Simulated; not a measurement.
Method: DFT PBE, scalar-relativistic, plane waves, PAW. All cells share a 420 eV cutoff and Γ-centred k meshes spaced at most about 0.3 Å⁻¹ (about 0.25 or finer for metals, 2π included). No spin polarisation in the final relaxations.

These are static total energies at zero pressure.

Two relaxed structures of GaGeTe:

A. Space group P4/mmm (No. 123), tetragonal, a = 3.763 Å, c = 5.654 Å. Ga is surrounded by 4 Ge at 2.66 Å; Ge is surrounded by 4 Ga at 2.66 Å and 2 Te at 2.83 Å; around Te lie 2 Ge at 2.83 Å.

B. Space group P4mm (No. 99), tetragonal, a = 3.701 Å, c = 6.276 Å. Around Ga lie 4 Ge at 2.81 Å, 4 Te at 3.11 Å and 4 Ga at 3.70 Å; around Ge lie 1 Te at 2.70 Å and 4 Ga at 2.81 Å; around Te lie 1 Ge at 2.70 Å and 4 Ga at 3.11 Å.

Question: Which would you expect to be lower, and how large is the difference?

Answer: B is lower, by 50 meV/atom. A has space group P4/mmm (No. 123), 26.7 Å³/atom and no gap on its mesh; B has space group P4mm (No. 99), 28.7 Å³/atom and no gap. Counting Ge or Te atoms around Ga (for each partner element, those within 1.25 times its shortest distance or 1.15 times the sum of covalent radii, where it is the nearest in units of that sum or under 1.3), A has Ga 4 and B has Ga 8. Even the lower one lies +0.15 eV/atom against the reference forms of the elements (uncorrected), so neither is stable at this level. Both come from invented guesses. A third cell relaxed alike, in R-3m (a Materials Project cell), lies 0.40 eV/atom below the lower of the two.

No dispersion correction is applied, so the spacing and binding between layers, chains or molecules are poorly described (P4mm), and this can change margins and order among such cells. These runs have no spin–orbit coupling, which can matter for Te. In P4/mmm, P4mm an odd number of electrons in the primitive cell allows no gap without spin; a larger cell or a magnetic state could open one. A magnetic state wasn't ruled out in cells without spin, among them P4/mmm, P4mm. Cells relaxed within their symmetry can be saddle points.

Run times: 3 of the runs behind this (PBE cell relaxation; inputs of 3 to 6 atoms) took 84 s to 3.7 min of wall time each, on one thread of Intel Xeon Platinum 8259CL (Skylake/Cascade Lake). Launch command: `dft run input.yaml --threads 1 --pin off --max-ram 2560MiB --backend cpu --events-out ev --progress --plain --runs-dir out`. The hosts were shared, so the times are rough. The program was a development build.
